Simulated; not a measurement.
**³⁵Cl NMR of the central transition in Li2ZnCl4**

Cell: a structure deposited in the COD, ions relaxed with PBE at fixed cell.

Space group Fd-3m:1 (No. 227); a = 10.3458 Å.

```csv
site,Wyckoff,site symmetry,x,y,z
Li,16d,.-3m,0.1250,0.1250,0.6250
Zn,8a,-43m,0.7500,0.7500,0.2500
Cl,32e,.3m,0.8785,0.8785,0.3785
```

One atom of each set is listed; the run and its k-mesh use a cell of 14 atoms with edges of 7.32, 7.32, 7.32 Å.

The numbers come from a DFT calculation (PBE, plane waves and PAW, scalar-relativistic, 420 eV cutoff, Γ-centred 5×5×5 k-points, Fermi–Dirac smearing 0.02 eV).

³⁵Cl has I = 3/2 and Q = -81.12 mb (Pyykkö 2018); at 14.1 T its Larmor frequency is ν₀ = 58.9 MHz. Only the quadrupole interaction is simulated: positions count from each site's isotropic chemical shift, and shift anisotropy, dipolar and J coupling are left out.

Task: Give C_Q, η, the quadrupolar product P_Q = |C_Q|(1 + η²/3)^½, the second-order isotropic shift and the breadth of the pattern (static powder) for each Cl site.

Result: 

```csv
site,first shell,C_Q (MHz),η,P_Q (MHz),δ_QIS (ppm),breadth (kHz)
Cl,"1 Zn at 2.30 Å, 3 Li at 2.55 Å",-24.6,0.00,24.6,-4369,1340
```

δ_QIS = −(ν_Q²/30ν₀²)[I(I+1) − 3/4](1 + η²/3) × 10⁶ ppm with ν_Q = 3|C_Q|/[2I(2I−1)]; it falls as 1/B₀² in ppm, and the breadth as 1/B₀ in kHz.

An axis of threefold or higher order runs through Cl, so V_zz lies along it and η is zero.

With ν_Q/ν₀ up to 0.21, terms beyond second order are no longer negligible.

Cost: the run behind this (14 atoms in its input) needed 31 s of wall time on one thread of Arm Neoverse V1. Command: `dft run input.yaml --threads 1 --pin off --max-ram 2560MiB --backend cpu --events-out ev --progress --plain --runs-dir out`. The host was shared with other jobs. The program was a development build.
